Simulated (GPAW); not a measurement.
Input of a GPAW 26.7.0 run:

File run.py:

```python
from ase.calculators.mixing import SumCalculator
from ase.filters import FrechetCellFilter
from ase.io import read, write
from ase.optimize import BFGS
from dftd4.ase import DFTD4
from gpaw import GPAW, PW

atoms = read('POSCAR')

calc = GPAW(mode=PW(600),
            xc='PBE',
            kpts={'size': (11, 11, 11), 'gamma': True},
            occupations={'name': 'fermi-dirac', 'width': 0.05},
            nbands=14,
            convergence={'density': 1e-05, 'forces': 0.0001},
            maxiter=150,
            txt='gpaw.txt')
atoms.calc = SumCalculator([calc, DFTD4(method='pbe')])
opt = BFGS(FrechetCellFilter(atoms), trajectory='relax.traj', logfile='-')
done = opt.run(fmax=0.01, steps=100)
calc.write('gs.gpw')
write('result.traj', atoms)
print('Converged:', done)
print('Cell:', atoms.cell.cellpar().round(4))
print('Volume:', round(atoms.get_volume(), 4))
print(atoms.get_scaled_positions().round(5))
```

POSCAR

```
Au
1.0
    0.0000000000      2.0350000000      2.0350000000
    2.0350000000      0.0000000000      2.0350000000
    2.0350000000      2.0350000000      0.0000000000
Au
1
Direct
    0.0000000000      0.0000000000      0.0000000000
```

Potentials or basis: GPAW PAW data sets (gpaw-data 1.2.1), pw.

The run is started by

```bash
$ OMP_NUM_THREADS=1 python run.py
```

**Question.** What does it give for the space group after relaxing (to 0.05 Å)?

**Answer.** Fm-3m (No. 225).

**Question.** Predict the dispersion energy per atom.

**Answer.** -0.661 eV.

**Question.** Estimate the relaxed cell.

**Answer.** a = 2.916 Å, b = 2.916 Å, c = 2.916 Å, α = 60.00°, β = 60.00°, γ = 60.00°.

**Question.** Predict the band gap on the k mesh.

**Answer.** None (metal or under the smearing width).

The path:
```
step  energy change (eV)  largest force (eV/Å)  pressure (GPa)  volume (Å³)
   1              0.0000                0.0000            7.28        16.85
   2             -0.0149                0.0000            1.19        17.42
   3             -0.0154                0.0000            0.09        17.53
```

Caveat: with this Au data set, volumes or pressures lay over 1.5 % or 2 GPa off other programs in two to four cells of ten; the real-space grid changes only in steps as the cell moves; pairwise dispersion overbinds metals, which lowers pressure and volume. Zero-point motion and thermal expansion aren't in these numbers.

The PBE+D4 cell relaxation behind this took 34 s on one thread of Arm Neoverse V1. The host was shared with other jobs, which can slow a run.
